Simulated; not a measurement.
**TaRu under changes of volume**

One of the cells (16.122 Å³/atom); the others are scaled copies at fixed shape and fractional positions:

```
Ta Ru
1.0
     1.65412   -2.34161    0.00000
     1.65412    2.34161    0.00000
     0.00000    0.00000    4.16242
Ta Ru
1 1
Direct
  0.50000 0.50000 0.50000
  0.00000 0.00000 0.00000
```

The cell comes from a database or a generator and needn't be the stable form of this composition.

```yaml
Program: an electronic-structure code
Functional: PBE0
Potentials_or_basis: built-in PAW
Cutoff: "420 eV (not typed: the program's choice for these potentials)"
k_mesh: 6 × 6 × 4
Occupations: fermi-dirac, width 0.05 eV
Spin: no spin polarisation
```

```csv
volume (Å³/atom),energy over the lowest point (meV/atom),pressure (GPa)
15.155,13.28,9.8
15.477,0.00,3.5
15.800,0.68,-2.0
16.122,10.06,-7.2
16.445,?,?
16.767,56.97,-15.8
17.090,89.67,-19.2
```

What does the run at 16.445 Å³/atom give?

Energy over the lowest point 29.16 meV/atom; pressure -11.7 GPa.

Worked out: A Birch-Murnaghan fit of order 3 (a polynomial in V^(-2/3)) to the other rows has its minimum at 15.64 Å³/atom with B0 = V·E''(V) = 280 GPa and B' = 7.5 at fixed shape and positions, which overstates the stiffness. It gives 29.99 meV/atom at 16.445 Å³/atom, against the run's 29.16, and -dE/dV = -11.6 GPa, against -11.7.

Energies are extrapolated to zero smearing.

Caveats: all runs use coarse meshes; the PAW data sets come from PBE, with cores solved anew for the run's functional, which leaves a small shift of forces and pressure; the thresholds are loose for stress.

Cost: 7 timed runs behind this (PBE0 single point; inputs of 2 atoms) needed 28 to 38 s of wall time each (median 33 s), on 2 threads of Arm Neoverse V1. Launch command: `dft run input.yaml --threads 2 --pin off --max-ram 5632MiB --backend cpu --events-out ev --progress --plain --runs-dir out`. The hosts were shared, and the program was a development build.
